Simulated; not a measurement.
Crystal: CaIn.

```
In Ca
1.0
     3.84337    0.00000    0.00000
     0.00000    3.84337    0.00000
     0.00000    0.00000    3.84337
In Ca
1 1
Direct
  0.50000 0.50000 0.50000
  0.00000 0.00000 0.00000
```

The cell comes from a database or a generator and needn't be the stable form of this composition.

* Program: an electronic-structure code
* Task: relaxation of cell and atoms
* Functional: PBE
* Potentials or basis: all-electron LAPW, relativistic spinors
* Basis error allowed: 0.001 eV/atom
* k mesh: 5 × 5 × 5
* Occupations: fermi-dirac, width 0.05 eV
* Spin: spin-orbit coupling, no magnetisation

At the start: volume 28.39 Å³/atom.

How do energy, volume and symmetry change on relaxing?

Over 4 steps the energy falls by 4.0 meV/atom and the volume is 29.40 Å³/atom (+3.6 %); space group Pm-3m (No. 221, to 0.05 Å).

Step by step:
```csv
step,energy change (eV),largest force (eV/Å),volume (Å³)
1,0.0000,0.0000,56.77
2,-0.0078,0.0000,58.52
3,-0.0079,0.0000,58.80
4,-0.0079,0.0000,58.80
```

Final structure:
```xyz
2
Lattice="3.8887 0.0000 0.0000 0.0000 3.8887 0.0000 0.0000 0.0000 3.8887" Properties=species:S:1:pos:R:3 pbc="T T T"
In    1.9443    1.9443    1.9443
Ca    0.0000    0.0000    0.0000
```

Caveat: the k mesh is thin for a metal, which can move the energy by tens of meV per atom.

Cost: the PBE cell relaxation with spin-orbit coupling behind this (2 atoms in its input) took 53 s on one thread of Arm Neoverse V1, with a peak memory of 0.36 GiB. The command was `dft run input.yaml --threads 1 --pin off --max-ram 3072MiB --backend cpu --events-out ev --progress --plain --runs-dir out`. The host was shared, so the time is rough. The program was a development build.
